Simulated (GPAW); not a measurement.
Set up this calculation in GPAW 26.7.0, as an ASE script.

```yaml
Task: G0W0 quasiparticle levels
Functional: RPBE
Potentials_or_basis: the program's PAW data sets (release 1.2.1) made for this functional
Cutoff: 600 eV
Basis: pw
k_mesh: 4 × 4 × 4
Occupations: fermi-dirac, width 0.001 eV
Spin: no spin polarisation
Response_ecut: 100 eV
Frequency: ppa
Extrapolate: yes
Qp_bands: 2
Maxiter: 150
Integrate_gamma: WS
Vertex: none
All_k: no
Response_bands: 65
```

The system is YN.

```
Y N
1.0
     0.00000    2.43850    2.43850
     2.43850    0.00000    2.43850
     2.43850    2.43850    0.00000
Y N
1 1
Direct
  0.00000 0.00000 0.00000
  0.50000 0.50000 0.50000
```

These files were run (other wordings do the same):

run.py

```python
import json
import numpy as np
from ase import Atoms
from ase.dft.bandgap import bandgap
from ase.io import write
from gpaw import GPAW, PW
from gpaw.response.g0w0 import G0W0

atoms = Atoms(['Y', 'N'],
              cell=[[0.0, 2.4385, 2.4385],
                    [2.4385, 0.0, 2.4385],
                    [2.4385, 2.4385, 0.0]],
              scaled_positions=[[0.0, 0.0, 0.0],
                                [0.5, 0.5, 0.5]],
              pbc=True)

calc = GPAW(mode=PW(600),
            xc='RPBE',
            kpts={'size': (4, 4, 4), 'gamma': True},
            occupations={'name': 'fermi-dirac', 'width': 0.001},
            nbands=18,
            convergence={'density': 1e-06},
            maxiter=150,
            txt='gpaw.txt')
atoms.calc = calc
energy = atoms.get_potential_energy()
calc.write('gs.gpw')
write('result.traj', atoms)
print(f'Energy: {energy:.6f} eV')
print('Fermi level:', round(calc.get_fermi_level(), 4), 'eV')
print(f'Gap: {bandgap(calc)[0]:.4f} eV, direct: {bandgap(calc, direct=True)[0]:.4f} eV')

calc.diagonalize_full_hamiltonian(nbands=69)
calc.write('full.gpw', mode='all')

ibz = calc.get_ibz_k_points()
gap, vbm, cbm = bandgap(calc, output=None)
gap, direct, _ = bandgap(calc, direct=True, output=None)
gamma = int(np.abs(ibz).sum(1).argmin())
kpts = sorted({gamma, vbm[1], cbm[1], direct[1]})
gw = G0W0(calc='full.gpw',
          filename='gw',
          ecut=100,
          ecut_extrapolation=True,
          relbands=(-2, 2),
          kpts=kpts,
          integrate_gamma='WS',
          ppa=True)
gw.calculate()
results = {mode: {key: np.asarray(r[key]).tolist() for key in ['f', 'eps', 'vxc', 'exx', 'sigma', 'Z', 'qp', 'sigma_eskn']}
           for mode, r in gw.all_results.items()}
json.dump({'kpts': ibz[kpts].tolist(), 'results': results}, open('gw.json', 'w'))
for mode, r in results.items():
    f, qp = np.array(r['f']), np.array(r['qp'])
    print(mode, 'quasiparticle energies (eV):')
    print(qp.round(3))
    print(mode, 'gap:', round(qp[f < 0.5].min() - qp[f > 0.5].max(), 4), 'eV')
```

Potentials or basis: the program's PAW data sets (release 1.2.1) made for this functional, pw.

Launch:

```sh
$ OMP_NUM_THREADS=1 python run.py
```

It gave:

```yaml
Band_gap_on_the_k_mesh_mean-field_level: 0.17 eV, indirect (least direct gap 0.57 eV)
Quasiparticle_gap: 0.66 eV
Least_direct_quasiparticle_gap: 1.12 eV
```

Caveat: the k mesh is coarse (spacing up to 0.56 Å⁻¹), so the values aren't converged; the quasiparticle gap is taken among the few k points that were corrected; the long-wavelength limit can be off by several per cent where d states take part.

Run time: 54 s on 1 thread of Arm Neoverse V1, on a shared host, peak memory 0.34 GiB.
